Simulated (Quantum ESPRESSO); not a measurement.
## SiTe2 under changes of volume

One of the cells (29.516 Å³/atom); the others are scaled copies at fixed shape and fractional positions:

```
Te Si
1.0
     3.80047    0.00000    0.00000
    -1.90024    3.29130    0.00000
     0.00000    0.00000    7.07909
Te Si
2 1
Direct
  0.66667 0.33333 0.22659
  0.33333 0.66667 0.77341
  0.00000 0.00000 0.00000
```

The cell comes from a database or a generator and needn't be the stable form of this composition.

```yaml
Program: Quantum ESPRESSO 7.5
Functional: LDA
Potentials_or_basis: GBRV 1.5 LDA
Cutoff: 612 eV
Density_cutoff: 4898 eV
k_mesh: 8 × 8 × 4
Occupations: fermi-dirac, width 0.05 eV
Spin: no spin polarisation
```

```csv
volume (Å³/atom),energy over the lowest point (meV/atom),pressure (GPa)
27.745,?,?
28.336,0.00,-0.1
28.926,2.73,-1.3
29.516,9.60,-2.4
30.107,20.12,-3.3
30.697,33.90,-4.1
31.287,50.59,-4.9
```

**Question.** What does the run at 27.745 Å³/atom give?

**Answer.** Energy over the lowest point 1.89 meV/atom; pressure 1.2 GPa.

Worked out: A Birch-Murnaghan fit of order 3 (a polynomial in V^(-2/3)) to the other rows has its minimum at 28.27 Å³/atom, just outside them, with B0 = V·E''(V) = 61 GPa and B' = 4.5 at fixed shape and positions, which overstates the stiffness. It gives 1.88 meV/atom at 27.745 Å³/atom, against the run's 1.89, and -dE/dV = 1.2 GPa, against 1.2.

Energies are extrapolated to zero smearing.

Time and hardware: 7 timed runs behind this (LDA single point; inputs of 3 atoms) took 13 to 15 s of wall time each (median 14 s), on 2 MPI ranks of Intel Xeon Platinum 8488C (Sapphire Rapids). Launch command: `OMP_NUM_THREADS=1 mpirun -n 2 pw.x -nk 2 -in pw.in > pw.out`. The hosts were shared with other jobs.
